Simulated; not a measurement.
## Li$_{3}$BrO from LDA upwards

The starting cell is an entry of the Crystallography Open Database (1989):

```
Li Br O
1.0
     4.05600    0.00000    0.00000
     0.00000    4.05600    0.00000
     0.00000    0.00000    4.05600
Li Br O
3 1 1
Direct
  0.50000 0.00000 0.00000
  0.00000 0.50000 0.00000
  0.00000 0.00000 0.50000
  0.50000 0.50000 0.50000
  0.00000 0.00000 0.00000
```

Atoms and cell were relaxed at zero pressure with plane-wave PAW DFT (one set of PAW datasets, made under PBE, for all functionals; 420 eV; 6×6×6 Γ-centred mesh, fermi-dirac occupations of width 0.020 eV; no spin polarisation, no spin-orbit coupling, no dispersion correction), keeping the symmetry (Pm-3m, No. 221).

Q: How do the functionals compare with each other and with the entry?

A: The relaxed conventional cells:

```tsv
functional	a (Å)	volume (Å³/atom)	formation energy (eV/atom)
LDA	3.866	11.56	-1.868
PBEsol	3.936	12.20	-1.724
PBE	3.987	12.68	-1.696
the entry	4.056	13.35	–
```

LDA gives the smallest volume and PBE the largest, 9.7 % more, the usual order, since LDA overbinds and PBE's gradient terms loosen the lattice. Against the entry's volume: LDA -13.4 %, PBEsol -8.6 %, PBE -5.0 %. No verdict is drawn from this: the entry lies outside the span from LDA to PBE, so the entry may be off as well as the functionals. The formation energies span 0.17 eV an atom, lowest under LDA.

Caveats: each relaxation keeps the start's symmetry, so a distorted cell may lie lower; computed cells are at 0 K with fixed nuclei, while the entry holds thermal expansion, often some tenths of a per cent in volume and more in soft crystals; the relaxed cell lies far from the entry, by an error of the functional or of the entry; formation energies are at zero smearing against the elements' usual phases under the same functional, gases as free molecules, uncorrected.

Time and hardware: 4 timed runs behind this (inputs of 5 atoms) took 5.5 to 18 s of wall time each, on 2 threads of Intel Xeon Platinum 8488C (Sapphire Rapids). Launch command: `dft run input.yaml --threads 2 --pin off --max-ram 5632MiB --backend cpu --events-out ev --progress --plain --runs-dir out`. The hosts were shared, so the times are rough. The program was a development build.
